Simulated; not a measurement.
A relaxed cell of MgTe₂ is given with its symmetry left out. It was relaxed at this level from a cell as deposited in COD.

Theory: DFT PBE, scalar-relativistic, plane waves, PAW. Cutoff 420 eV, Γ-centred mesh, Gaussian smearing, no spin polarisation.

```xyz
12
Lattice="7.1089 0.0000 0.0000 0.0000 7.1089 0.0000 0.0000 0.0000 7.1089" Properties=species:S:1:pos:R:3 pbc="T T T"
Mg    0.0000    0.0000    0.0000
Mg    3.5544    0.0000    3.5544
Mg    3.5544    3.5544    0.0000
Mg    0.0000    3.5544    3.5544
Te    2.7488    2.7488    2.7488
Te    0.8056    4.3600    6.3033
Te    6.3033    0.8056    4.3600
Te    4.3600    6.3033    0.8056
Te    4.3600    4.3600    4.3600
Te    6.3033    2.7488    0.8056
Te    0.8056    6.3033    2.7488
Te    2.7488    0.8056    6.3033
```

Formation energies are uncorrected and refer to the elements' standard structures at the same level.

Question: What space group does it have?

Answer: Pa-3 (No. 205), the pyrite type. Conventional cell: a = 7.109 Å. Mg is surrounded by 6 Te at 2.98 Å; Te has 1 Te at 2.79 Å and 3 Mg at 2.98 Å.

Question: How far does it lie from the elements in energy?

Answer: −0.582 eV/atom. Whether it is stable depends on the other phases of the system, which aren't compared here.

Question: Is it a metal?

Answer: No, the gap on the 4×4×4 mesh is 1.12 eV.

The last run used a 4×4×4 mesh for its 12-atom cell and Gaussian smearing of 0.02 eV. Spin–orbit coupling, which can matter for Te, is left out. Kohn–Sham gaps at this level usually fall short of measured ones. The missing spin–orbit coupling can work the other way here. The reference form of Te is held partly by dispersion forces, which this level lacks. Symmetry constrained the relaxation, so the result can be a saddle point.

Wall times with 12 atoms in the input, where recorded: PBE single point, 16 s; PBE cell relaxation, 1.8 min. They ran on one thread of Arm Neoverse V2. Launch command: `dft run input.yaml --threads 1 --pin off --max-ram 2560MiB --backend cpu --events-out ev --progress --plain --runs-dir out`. This isn't a like-for-like benchmark. The hosts were shared, so the times are rough. The program was a development build.
